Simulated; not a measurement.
**SF6: Quadrupolar parameters**

The cell is a Materials Project structure (computed, not necessarily an observed phase), taken as it stands.

```cif
data_structure
_symmetry_space_group_name_H-M 'P 1'
_symmetry_Int_Tables_number 1
_cell_length_a 4.7106
_cell_length_b 7.8755
_cell_length_c 8.0120
_cell_angle_alpha 61.531
_cell_angle_beta 85.179
_cell_angle_gamma 85.464
_cell_volume 260.11
loop_
_atom_site_label
_atom_site_type_symbol
_atom_site_fract_x
_atom_site_fract_y
_atom_site_fract_z
_atom_site_occupancy
S1 S 0.00000 0.00000 0.00000 1
S2 S 0.41339 0.66648 0.66974 1
S3 S 0.58661 0.33352 0.33026 1
F4 F 0.12285 0.90887 0.20366 1
F5 F 0.87715 0.09113 0.79634 1
F6 F 0.87555 0.79960 0.05165 1
F7 F 0.12445 0.20040 0.94835 1
F8 F 0.71290 0.05978 0.07869 1
F9 F 0.28710 0.94022 0.92131 1
F10 F 0.23696 0.58960 0.86638 1
F11 F 0.76304 0.41040 0.13362 1
F12 F 0.58984 0.74344 0.47310 1
F13 F 0.41016 0.25656 0.52690 1
F14 F 0.18974 0.58370 0.59448 1
F15 F 0.81026 0.41630 0.40552 1
F16 F 0.63711 0.74928 0.74494 1
F17 F 0.36289 0.25072 0.25506 1
F18 F 0.23400 0.86458 0.59248 1
F19 F 0.76600 0.13542 0.40752 1
F20 F 0.59252 0.46825 0.74704 1
F21 F 0.40748 0.53175 0.25296 1
```

Atom numbers follow the list; atoms alike are taken as one site, whose name carries the number of the first.

Level of theory: DFT, r2SCAN, plane waves and PAW, scalar-relativistic, 500 eV cutoff, Γ-centred 5×4×3 k-points, Fermi–Dirac smearing 0.02 eV.

C_Q = eQV_zz/h, which is 24.18 MHz for Q = 1 b and V_zz = 10²¹ V/m²; η = (V_xx − V_yy)/V_zz. ν_Q = 3|C_Q|/[2I(2I − 1)].

S-33: I = 3/2, Q = -69.40 mb. Nuclear quadrupole moments: year-2017 set (Pyykkö).

| site | atoms (order as listed) | first shell | C_Q (MHz) | η | ν_Q (MHz) |
| --- | --- | --- | --- | --- | --- |
| S1 | 1 | 6 F at 1.58 Å | -0.036 | 0.78 | 0.018 |
| S2 | 2, 3 | 6 F at 1.58 Å | -0.013 | 0.32 | 0.006 |

F has no stable isotope with a ground-state quadrupole moment in the table, so these sites are left out.

Run time: the run behind this (21 atoms in its input) took 1.9 min (wall time) on one thread of Arm Neoverse V2. Launch command: `dft run input.yaml --threads 1 --pin off --max-ram 2560MiB --backend cpu --events-out ev --progress --plain --runs-dir out`. The host was shared with other jobs. The program was a development build.
